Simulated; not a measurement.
# Two states of CrCdF$_{6}$

```
Cd Cr F
1.0
     2.55276    1.47383    4.66019
    -2.55276    1.47383    4.66019
     0.00000   -2.94767    4.66019
Cd Cr F
1 1 6
Direct
  0.50000 0.50000 0.50000
  0.00000 0.00000 0.00000
  0.22000 0.63000 0.92500
  0.92500 0.22000 0.63000
  0.63000 0.92500 0.22000
  0.78000 0.37000 0.07500
  0.07500 0.78000 0.37000
  0.37000 0.07500 0.78000
```

Method: r2SCAN; PAW, plane waves to 500 eV, 4×4×4 Γ-centred mesh, fermi-dirac occupations (width 0.1 eV), atoms fixed.

State A: no moments (no spin polarisation). State B: Cr2 down (collinear spin).

Which state is lower, and how do they differ?

State B is lower by 202.6 meV an atom at zero smearing; in free energy at this smearing B lies -181.2 meV an atom from A.

| state | free energy (meV/atom) | largest moment in a small sphere (μB) | net moment (μB/cell) | gap on mesh (eV) | pressure (GPa) | largest force (eV/Å) |
| --- | --- | --- | --- | --- | --- | --- |
| A | 181.2 | 0.00 | 0.00 | metal | -1.2 | 0.40 |
| B | 0.0 | 1.64 | 2.00 | 0.65 | -0.4 | 0.31 |

Origin: a database entry at a rescaled volume. Caveats: the Fermi level lies in a narrow band between gaps, which spin or distortion may split; the k mesh is coarse if the cell is a metal.

Timing: of two timed runs behind this (inputs of 8 atoms), the shorter took 73 s of wall time and the longer 1.8 min, on one thread (processor not recorded). The program was a development build.
